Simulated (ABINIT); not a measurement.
Here is an ABINIT 10.8.3 (patched build) calculation.

The input run.abi:

```
# Pseudopotentials
pp_dirpath "./"
pseudos "Sn.upf, S.upf"

# Structure
acell 4.1012193309 4.1012193309 4.1012193309 Angstrom
rprim
     0.0000000000     0.7071067812     0.7071067812
     0.7071067812     0.0000000000     0.7071067812
     0.7071067812     0.7071067812     0.0000000000
ntypat 2
znucl 50 16
natom 2
typat 1 2
chkprim 0
chksymtnons 0
tolsym 1.0e-6
xred
            1/2            1/2            1/2
            0.0            0.0            0.0

# Plane-wave basis
ecut 979.609905 eV
ecutsm 0.5

# k points
kptopt 1
ngkpt 6 6 6
nshiftk 1
shiftk 0.0 0.0 0.0

# Exchange and correlation
ixc -116133

# Bands and occupations
nband 14
occopt 3
tsmear 0.05 eV

# SCF cycle
nstep 80
tolvrs 1.0e-12

# Output
iomode 3
prteig 0
prtebands 0
prtwf 0
prtden 0

# Relaxation
ionmov 2
optcell 2
ntime 50
tolmxf 2.0e-5
dilatmx 1.08
```

Potentials or basis: PseudoDojo NC SR PBEsol v0.4.1 standard.

Command:

```sh
$ abinit run.abi > log 2>&1
```

What does it give for the space group after relaxing (to 0.05 Å)?

Fm-3m (No. 225).

What does it give for the relaxed cell?

a = 4.051 Å, b = 4.051 Å, c = 4.051 Å, α = 60.00°, β = 60.00°, γ = 60.00°.

Step by step:
```csv
step,energy change (eV),largest force (eV/Å),pressure (GPa),volume (Å³)
1,0.0000,0.0000,-2.11,48.78
2,-0.0038,0.0000,-1.76,48.46
3,-0.0119,0.0000,0.08,46.95
4,-0.0119,0.0000,0.00,47.02
```

Run time: the PBEsol cell relaxation behind this (2 atoms in its input) needed 1.9 min of wall time on one thread of Arm Neoverse V2. The host was shared with other jobs, which can slow a run.
